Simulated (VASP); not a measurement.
# CaCd (Pm-3m) in VASP: notebook, part 2 of 2

VASP 6.6.1.

## 3. Electric field gradients, PBEsol

The input, INCAR:

```
ALGO = Normal
EDIFF = 1E-8
ENCUT = 520
GGA = PS
ISIF = 2
ISMEAR = -1
LASPH = True
LCHARG = False
LEFG = True
LREAL = False
LWAVE = False
NBANDS = 18
NELM = 100
PREC = Accurate
SIGMA = 0.05
```

The input, KPOINTS:

```
k-points
0
Gamma
  10 10 10
```

The input, POSCAR:

```
CaCd
1.0
    3.8092603100      0.0000000000      0.0000000000
    0.0000000000      3.8092603100      0.0000000000
    0.0000000000      0.0000000000      3.8092603100
Ca Cd
1 1
Direct
    0.0000000000      0.0000000000      0.0000000000
    0.5000000000      0.5000000000      0.5000000000
```

Potentials or basis: VASP PAW PBE potentials, release 64 (Ca_sv, Cd).

Command:

```console
cat potpaw_PBE.64/Ca_sv/POTCAR potpaw_PBE.64/Cd/POTCAR > POTCAR
mpirun -np 1 vasp_std > vasp.out
```

OUTCAR:

```text
EDIFF = 1E-8
   ENCUT = 520
   GGA = PS
   ISIF = 2
   ISMEAR = -1
   LASPH = True
   LREAL = False
   NELM = 100
   PREC = Accurate

 ion  position               nearest neighbor table
   1  0.000  0.000  0.000-   2 3.30   2 3.30   2 3.30   2 3.30   2 3.30   2 3.30   2 3.30   2 3.30

   2  0.500  0.500  0.500-   1 3.30   1 3.30   1 3.30   1 3.30   1 3.30   1 3.30   1 3.30   1 3.30

  LATTYP: Found a simple cubic cell.
 ALAT       =     3.8092603100

  Lattice vectors:

 A1 = (   3.8092603100,   0.0000000000,   0.0000000000)
 A2 = (   0.0000000000,   3.8092603100,   0.0000000000)
 A3 = (   0.0000000000,   0.0000000000,   3.8092603100)
[... 716 lines left out ...]
  free  energy   TOTEN  =        -4.0629639785 eV

  energy  without entropy=       -4.0524494386  energy(sigma->0) =       -4.05770671

 Electric field gradients (V/A^2)
---------------------------------------------------------------------
 ion       V_xx      V_yy      V_zz      V_xy      V_xz      V_yz
---------------------------------------------------------------------
   1       0.000     0.000     0.000     0.000     0.000    -0.000
   2      -0.000    -0.000    -0.000    -0.000    -0.000    -0.000
---------------------------------------------------------------------

 Electric field gradients after diagonalization (V/A^2)
 (convention: |V_zz| > |V_xx| > |V_yy|)
----------------------------------------------------------------------
 ion       V_xx      V_yy      V_zz     asymmetry (V_yy - V_xx)/ V_zz
----------------------------------------------------------------------
   1       0.000     0.000     0.000      -0.226
   2      -0.000    -0.000    -0.000      -0.126
----------------------------------------------------------------------

           NMR quadrupolar parameters

 Cq : quadrupolar parameter    Cq=e*Q*V_zz/h
 eta: asymmetry parameters     (V_yy - V_xx)/ V_zz
 Q  : nuclear electric quadrupole moment in mb (millibarn)
----------------------------------------------------------------------
 ion       Cq(MHz)       eta       Q (mb)
----------------------------------------------------------------------
   1       0.000      -0.226       1.000
   2      -0.000      -0.126       1.000
----------------------------------------------------------------------
```

OSZICAR:

```text
N       E                     dE             d eps       ncg     rms          rms(c)
DAV:   1     0.170762840221E+03    0.17076E+03   -0.11323E+04  2016   0.119E+03
DAV:   2     0.546932393265E+00   -0.17022E+03   -0.16595E+03  2122   0.322E+02
DAV:   3    -0.418621889750E+01   -0.47332E+01   -0.47028E+01  2830   0.570E+01
DAV:   4    -0.430283353096E+01   -0.11661E+00   -0.11636E+00  2574   0.613E+00
DAV:   5    -0.430441222965E+01   -0.15787E-02   -0.15783E-02  2598   0.687E-01    0.350E+00
DAV:   6    -0.407479547011E+01    0.22962E+00   -0.79544E-01  2374   0.724E+00    0.219E+00
DAV:   7    -0.406590860438E+01    0.88869E-02   -0.31545E-02  2270   0.136E+00    0.120E+00
DAV:   8    -0.406304752277E+01    0.28611E-02   -0.85526E-03  2180   0.100E+00    0.991E-02
DAV:   9    -0.406295855536E+01    0.88967E-04   -0.42790E-04  3088   0.155E-01    0.299E-02
DAV:  10    -0.406296322374E+01   -0.46684E-05   -0.45492E-05  2482   0.349E-02    0.106E-02
DAV:  11    -0.406296400286E+01   -0.77912E-06   -0.63495E-06  2552   0.207E-02    0.221E-03
DAV:  12    -0.406296405705E+01   -0.54186E-07   -0.12954E-07  2626   0.231E-03    0.664E-04
DAV:  13    -0.406296399953E+01    0.57514E-07   -0.29256E-08  2336   0.135E-03    0.144E-04
DAV:  14    -0.406296397580E+01    0.23731E-07   -0.14300E-09  1182   0.323E-04    0.140E-04
DAV:  15    -0.406296397854E+01   -0.27430E-08   -0.64068E-10  1114   0.162E-04
   1 F= -.40629640E+01 E0= -.40577067E+01  d E =-.105145E-01
```

It took 30 s on 1 thread of Intel Xeon Platinum 8488C (Sapphire Rapids), shared host; peak memory 0.19 GiB.

What came out:

- Free energy: -4.0630 eV
- Pressure: -1.0 GPa
- Band gap on the k mesh: none (metal or under the smearing width)

Electric field gradients, principal values (V/Å²):
| atom | Vxx | Vyy | Vzz |
| --- | --- | --- | --- |
| 1 Ca | 0.000 | 0.000 | 0.000 |
| 2 Cd | 0.000 | 0.000 | 0.000 |

Caveat: the PAW data sets were made with another functional, which shifts forces and pressure a little.

## 4. Electric field gradients, PBEsol (volume scaled by 1.04, PAW files)

The input, INCAR:

```
SYSTEM = CaCd
PREC = Accurate
ENCUT = 520
EDIFF = 1E-8
ISMEAR = -1
SIGMA = 0.05
LREAL = .FALSE.
LASPH = .TRUE.
NELM = 60
ALGO = Normal
ISIF = 2
LWAVE = .FALSE.
LCHARG = .FALSE.
GGA = PS
LEFG = .TRUE.
NBANDS = 18
```

The input, KPOINTS:

```
Automatic mesh
0
G
  10 10 10
  0 0 0
```

The input, POSCAR:

```
CaCd
1.0
    3.8593879047      0.0000000000      0.0000000000
    0.0000000000      3.8593879047      0.0000000000
    0.0000000000      0.0000000000      3.8593879047
Ca Cd
1 1
Direct
    0.0000000000      0.0000000000      0.0000000000
    0.5000000000      0.5000000000      0.5000000000
```

Potentials or basis: VASP PAW PBE potentials, release 64 (Ca_sv, Cd).

Command:

```console
cat potpaw_PBE.64/Ca_sv/POTCAR potpaw_PBE.64/Cd/POTCAR > POTCAR
mpirun -np 1 vasp_std > vasp.out
```

OUTCAR:

```text
SYSTEM = CaCd
   PREC = Accurate
   ENCUT = 520
   EDIFF = 1E-8
   ISMEAR = -1
   LREAL = .FALSE.
   LASPH = .TRUE.
   NELM = 60
   ISIF = 2
   GGA = PS

 ion  position               nearest neighbor table
   1  0.000  0.000  0.000-   2 3.34   2 3.34   2 3.34   2 3.34   2 3.34   2 3.34   2 3.34   2 3.34

   2  0.500  0.500  0.500-   1 3.34   1 3.34   1 3.34   1 3.34   1 3.34   1 3.34   1 3.34   1 3.34

  LATTYP: Found a simple cubic cell.
 ALAT       =     3.8593879047

  Lattice vectors:

 A1 = (   3.8593879047,   0.0000000000,   0.0000000000)
 A2 = (   0.0000000000,   3.8593879047,   0.0000000000)
 A3 = (   0.0000000000,   0.0000000000,   3.8593879047)

Analysis of symmetry for initial positions (statically):
=====================================================================
 Subroutine PRICEL returns:
 Original cell was already a primitive cell.

 Routine SETGRP: Setting up the symmetry group for a
 simple cubic supercell.

 Subroutine GETGRP returns: Found 48 space group operations
[... 694 lines left out ...]
     3.859387905  0.000000000  0.000000000     0.259108445  0.000000000  0.000000000
     0.000000000  3.859387905  0.000000000     0.000000000  0.259108445  0.000000000
     0.000000000  0.000000000  3.859387905     0.000000000  0.000000000  0.259108445

 POSITION                                       TOTAL-FORCE (eV/Angst)
 -----------------------------------------------------------------------------------
      0.00000      0.00000      0.00000         0.000000      0.000000      0.000000
      1.92969      1.92969      1.92969         0.000000      0.000000      0.000000
 -----------------------------------------------------------------------------------
    total drift:                                0.000000      0.000000      0.000000

  FREE ENERGIE OF THE ION-ELECTRON SYSTEM (eV)
  ---------------------------------------------------
  free  energy   TOTEN  =        -4.0420814465 eV

  energy  without entropy=       -4.0306169110  energy(sigma->0) =       -4.03634918

 Electric field gradients (V/A^2)
---------------------------------------------------------------------
 ion       V_xx      V_yy      V_zz      V_xy      V_xz      V_yz
---------------------------------------------------------------------
   1      -0.000    -0.000    -0.000     0.000     0.000     0.000
   2       0.000     0.000     0.000    -0.000     0.000     0.000
---------------------------------------------------------------------

 Electric field gradients after diagonalization (V/A^2)
 (convention: |V_zz| > |V_xx| > |V_yy|)
----------------------------------------------------------------------
 ion       V_xx      V_yy      V_zz     asymmetry (V_yy - V_xx)/ V_zz
----------------------------------------------------------------------
   1      -0.000    -0.000    -0.000      -0.054
   2       0.000     0.000     0.000      -0.468
----------------------------------------------------------------------

           NMR quadrupolar parameters

 Cq : quadrupolar parameter    Cq=e*Q*V_zz/h
 eta: asymmetry parameters     (V_yy - V_xx)/ V_zz
 Q  : nuclear electric quadrupole moment in mb (millibarn)
----------------------------------------------------------------------
 ion       Cq(MHz)       eta       Q (mb)
----------------------------------------------------------------------
   1      -0.000      -0.054       1.000
   2       0.000      -0.468       1.000
----------------------------------------------------------------------
```

OSZICAR:

```text
N       E                     dE             d eps       ncg     rms          rms(c)
DAV:   1     0.165377788868E+03    0.16538E+03   -0.11154E+04  2016   0.117E+03
DAV:   2     0.551658198955E+00   -0.16483E+03   -0.16062E+03  2098   0.315E+02
DAV:   3    -0.415437929606E+01   -0.47060E+01   -0.46814E+01  2950   0.564E+01
DAV:   4    -0.425607398978E+01   -0.10169E+00   -0.10142E+00  2590   0.572E+00
DAV:   5    -0.425732650237E+01   -0.12525E-02   -0.12524E-02  2642   0.626E-01    0.343E+00
DAV:   6    -0.405189852632E+01    0.20543E+00   -0.72308E-01  2386   0.680E+00    0.216E+00
DAV:   7    -0.404441817247E+01    0.74804E-02   -0.29189E-02  2308   0.130E+00    0.118E+00
DAV:   8    -0.404215942868E+01    0.22587E-02   -0.83013E-03  2150   0.992E-01    0.974E-02
DAV:   9    -0.404207514006E+01    0.84289E-04   -0.43132E-04  3060   0.150E-01    0.286E-02
DAV:  10    -0.404208076207E+01   -0.56220E-05   -0.43988E-05  2500   0.349E-02    0.108E-02
DAV:  11    -0.404208148831E+01   -0.72624E-06   -0.62053E-06  2504   0.204E-02    0.217E-03
DAV:  12    -0.404208151936E+01   -0.31045E-07   -0.12279E-07  2468   0.214E-03    0.633E-04
DAV:  13    -0.404208146974E+01    0.49620E-07   -0.28140E-08  2364   0.134E-03    0.167E-04
DAV:  14    -0.404208143846E+01    0.31276E-07   -0.14277E-09  1148   0.332E-04    0.168E-04
DAV:  15    -0.404208144648E+01   -0.80236E-08   -0.63585E-10  1106   0.168E-04
   1 F= -.40420814E+01 E0= -.40363492E+01  d E =-.114645E-01
```

Wall time 43 s (1 thread of Intel Xeon Platinum 8488C (Sapphire Rapids), shared host); peak memory 0.21 GiB.

What came out:

```yaml
Free_energy: -4.0421 eV
Pressure: -2.1 GPa
Band_gap_on_the_k_mesh: none (metal or under the smearing width)
```

Electric field gradients, principal values (V/Å²):
```
atom    Vxx    Vyy    Vzz
1 Ca  0.000  0.000  0.000
2 Cd  0.000  0.000  0.000
```

Caveat: the PAW data sets were made with another functional, which shifts forces and pressure a little.

## 5. Summary

| task | cell | k mesh for the DOS | occupations for the DOS | gap on the mesh (eV) | pressure (GPa) |
| --- | --- | --- | --- | --- | --- |
| density of states | as given | 15 × 15 × 15 | tetrahedron | - | - |
| electric field gradients | as given | - | - | none | -1.0 |
| electric field gradients | volume scaled by 1.04, PAW files | - | - | none | -2.1 |

Alike in all rows: level PBEsol; potentials or basis VASP PAW PBE potentials, release 64 (Ca_sv, Cd); no spin polarisation; k mesh 10 × 10 × 10; cutoff (eV) 520; smearing fermi-dirac 0.05 eV.

Caveats: the PAW data sets were made with another functional, which shifts forces and pressure a little; tetrahedron occupations give inexact forces and stress in metals (some runs).

Total energies depend on the potentials used, so only differences within one code and one set of settings carry meaning.
